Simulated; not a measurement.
# How the vibrations of TiCd change with volume

Theory: DFT PBEsol, scalar-relativistic, plane waves, PAW. Cutoff 420 eV, 14×14×6 k-points (Γ-centred), Fermi-Dirac smearing of 0.15 eV. No spin polarisation. Phonons by linear response, acoustic sum rule imposed.

Relaxed structure:
```cif
data_structure
_symmetry_space_group_name_H-M 'P 1'
_symmetry_Int_Tables_number 1
_cell_length_a 2.8677
_cell_length_b 2.8677
_cell_length_c 8.8612
_cell_angle_alpha 90.000
_cell_angle_beta 90.000
_cell_angle_gamma 90.000
_cell_volume 72.87
loop_
_atom_site_label
_atom_site_type_symbol
_atom_site_fract_x
_atom_site_fract_y
_atom_site_fract_z
_atom_site_occupancy
Ti1 Ti 0.00000 0.50000 0.61067 1
Ti2 Ti 0.50000 0.00000 0.38933 1
Cd1 Cd 0.00000 0.50000 0.13330 1
Cd2 Cd 0.50000 0.00000 0.86670 1
```

In a metal, frequencies depend on the k mesh and the smearing, soft modes most.

Cells at 0.98 and 1.02 times the equilibrium volume were relaxed in shape and atoms as far as symmetry leaves them free; γ = −d ln ν / d ln V, modes matched by rank.

(1) Give the optical frequencies at Γ (cm⁻¹) at the three volumes and the mode Grüneisen parameters.

(2) What pressures hold the two strained cells, and what bulk modulus follows?

Answers

(1)
```tsv
0.98 V	V	1.02 V	γ	degeneracy
69	66	62	2.86	2
108	104	100	1.89	2
129	122	116	2.66	1
161	155	148	2.12	1
181	177	173	1.11	2
274	267	260	1.35	1
```

(2) 2.01 GPa at 0.98 V and -1.78 GPa at 1.02 V, so B = −dP/d ln V ≈ 95 GPa.

Wall times, where recorded: PBEsol fixed-volume relaxation (2 runs, 4 atoms), 1.7 min each; PBEsol cell relaxation (4 atoms), 2.1 min; PBEsol phonon run (3 runs), 5 to 6.7 min each. They ran on one thread of Arm Neoverse V1 or Arm Neoverse V2. This isn't a like-for-like benchmark. The hosts were shared with other jobs. The program was a development build.
